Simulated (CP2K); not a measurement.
Crystal: Co.

```
CELL_PARAMETERS angstrom
2.47200 0.00000 0.00000
-1.23600 2.14081 0.00000
0.00000 0.00000 4.02114
ATOMIC_POSITIONS crystal
Co 0.66667 0.33333 0.75000
Co 0.33333 0.66667 0.25000
```

Program: CP2K 2026.2. Alike in all runs: task band structure; spin collinear, ferromagnetic start; cell as given; k mesh 12 × 12 × 7.

Order these runs on this cell by their pressure, lowest first.
A. level PBEsol; potentials or basis POTENTIAL_UZH Co GTH-PBE-q17; TZVP-MOLOPT-PBE-GTH basis; smearing fermi-dirac 0.0259 eV; EPS_DEFAULT 1.0E-9; NGRIDS 4; basis sets Co TZVP-MOLOPT-PBE-GTH-q17; potentials Co GTH-PBE-q17 of POTENTIAL_UZH; points a segment of the path (NPOINTS) 8
B. level PBE; potentials or basis POTENTIAL_UZH Co GTH-PBE-q17; TZVP-MOLOPT-PBE-GTH basis; smearing fermi-dirac 0.01 eV; EPS_DEFAULT 1.0E-9; NGRIDS 5; basis sets Co TZVP-MOLOPT-PBE-GTH-q17; potentials Co GTH-PBE-q17 of POTENTIAL_UZH; points a segment of the path (NPOINTS) 10
C. level r2SCAN; potentials or basis POTENTIAL_UZH Co GTH-SCAN-q17; TZVP-MOLOPT-SCAN-GTH basis; smearing fermi-dirac 0.0259 eV; EPS_DEFAULT 1.0E-9; NGRIDS 4; basis sets Co TZVP-MOLOPT-SCAN-GTH-q17; potentials Co GTH-SCAN-q17 of POTENTIAL_UZH; points a segment of the path (NPOINTS) 10
D. level LDA; potentials or basis GTH_POTENTIALS Co GTH-PADE-q17; TZVP-MOLOPT-PBE-GTH basis; smearing fermi-dirac 0.01 eV; EPS_DEFAULT 1.0E-10; NGRIDS 4; basis sets Co TZVP-MOLOPT-PBE-GTH-q17; potentials Co GTH-PADE-q17 of GTH_POTENTIALS; points a segment of the path (NPOINTS) 10

D (-14.3 GPa), A (-3.9 GPa), C (2.7 GPa), B (6.7 GPa).

Caveats: the basis of atomic orbitals isn't converged, which shifts pressures, moduli and gaps; the potentials were made for another functional, which shifts forces and pressure (some runs).

Wall-clock times with 2 atoms in the input: PBEsol band structure, 2.1 min; LDA band structure, 2.6 min; r2SCAN band structure, 3.5 min; PBE band structure, 4.3 min. They ran on 2 threads of Arm Neoverse V2. Launch command: `OMP_NUM_THREADS=2 cp2k.psmp -i co_bands.inp -o co_bands.out`. The times give a sense of scale, and aren't a controlled comparison. The hosts were shared with other jobs, which can slow a run.
